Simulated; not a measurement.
How much do the gradients of Sr₄Al₆WO₁₆ depend on the method?

Cell: a computed structure from the Materials Project (it need not be an observed phase).

Space group I-43m (No. 217); a = 9.5125 Å.

| site | Wyckoff | site symmetry | x | y | z |
| --- | --- | --- | --- | --- | --- |
| Sr | 8c | .3m | 0.7463 | 0.2537 | 0.2537 |
| Al | 12d | -4.. | 0.5000 | 0.2500 | 0.0000 |
| W | 2a | -43m | 0.0000 | 0.0000 | 0.0000 |
| O12 | 24g | ..m | 0.5020 | 0.8419 | 0.1581 |
| O23 | 8c | .3m | 0.3923 | 0.3923 | 0.3923 |

One atom of each set is listed; the run and its k-mesh use a cell of 27 atoms with edges of 8.24, 8.24, 8.24 Å.

First run. Computed with an electronic-structure code: DFT, PBE, plane waves and PAW, scalar-relativistic, 420 eV cutoff, Γ-centred 3×3×3 k-points, Fermi–Dirac smearing 0.02 eV.

```
site  V_zz (10²¹ V/m²)     η
  Sr              7.65  0.00
  Al              1.42  0.00
 O12              2.53  0.37
 O23              0.94  0.00
```

Second run. The same atoms and settings, except that spin–orbit coupling is included (fully relativistic PAW files).

(1) Given the first result, estimate the second.

Results:

(1) 

```
site  V_zz     η  change of V_zz
  Sr  7.65  0.00            0.00
  Al  1.42  0.00            0.00
 O12  2.53  0.37            0.00
 O23  0.96  0.00           +0.02
```

No V_zz moves by more than 0.02. In per cent, |V_zz| changes by 0 on Sr, 0 on Al, 0 to +2 on O (all sites that start above 0.5). Sites without a gradient aren't listed.

The largest force is 0.3 eV/Å, so the atoms aren't at the calculated equilibrium and relaxing them would move these values.

Run times: of two timed runs behind this (inputs of 27 atoms), the shorter took 38 s of wall time and the longer 8.2 min, on one thread of Arm Neoverse V1. Launch command: `dft run input.yaml --threads 1 --pin off --max-ram 2560MiB --backend cpu --events-out ev --progress --plain --runs-dir out`. The hosts were shared, so the times are rough. The program was a development build.
